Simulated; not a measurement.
## Deforming LaPd₃

```yaml
crystal:
  lattice:
    - [4.22800, 0.00000, 0.00000]
    - [0.00000, 4.22800, 0.00000]
    - [0.00000, 0.00000, 4.22800]
  atoms:
    - { symbol: La, position: [0.00000, 0.00000, 0.00000] }
    - { symbol: Pd, position: [0.00000, 0.50000, 0.50000] }
    - { symbol: Pd, position: [0.50000, 0.00000, 0.50000] }
    - { symbol: Pd, position: [0.50000, 0.50000, 0.00000] }
```

Atoms are numbered in the order listed.

The cell comes from COD entry 1523422, which wasn't checked; take it as a given geometry.

Spin polarisation is left out, and whether a magnetic state lies lower isn't shown here.

Spin–orbit coupling is left out, though it moves levels of the heavy atoms by tenths of an eV or more.

These are results of DFT, PBEsol, all-electron LAPW, scalar-relativistic, not measurements.

Sampling and basis: a Γ-centred 9×9×9 k mesh, Fermi–Dirac smearing of 0.03 eV, basis error target 1 meV/atom, no spin polarisation.

The unchanged cell is at -6.27 GPa.

In a metal, stresses and small energies carry noise from the k mesh.

x, y and z are the Cartesian axes of the cell as listed; fractional coordinates follow a strain, and an engineering shear is twice the off-diagonal strain component.

Task: One change gave: energy change +3 meV/atom; stress change (xx, yy, zz, yz, xz, xy) 0.13, 0.13, 0.13, 0.88, 0.88, 0.88 GPa, compression positive. Which change was it?
A. equal xy, yz and zx engineering shear strains of -2 %
B. equal xy, yz and zx engineering shear strains of -1 %
C. equal xy, yz and zx engineering shear strains of +1 %
D. equal xy, yz and zx engineering shear strains of +2 %

Result: A. For equal xy, yz and zx engineering shear strains of -1 %: energy change under 1 meV/atom; stress change (xx, yy, zz, yz, xz, xy) 0.03, 0.03, 0.03, 0.44, 0.44, 0.44 GPa, compression positive. For equal xy, yz and zx engineering shear strains of +1 %: energy change under 1 meV/atom; stress change (xx, yy, zz, yz, xz, xy) 0.03, 0.03, 0.03, -0.46, -0.46, -0.46 GPa, compression positive. For equal xy, yz and zx engineering shear strains of +2 %: energy change +3 meV/atom; stress change (xx, yy, zz, yz, xz, xy) 0.13, 0.13, 0.13, -0.92, -0.92, -0.92 GPa, compression positive.

Timing: 5 timed runs behind this (inputs of 4 atoms) took 38 to 62 s of wall time each (median 59 s), on one thread of Intel Xeon 6975P-C (Granite Rapids). Launch command: `dft run input.yaml --threads 1 --pin off --max-ram 4096MiB --backend cpu --events-out ev --progress --plain --runs-dir out`. The hosts were shared, so the times are rough. The program was a development build.
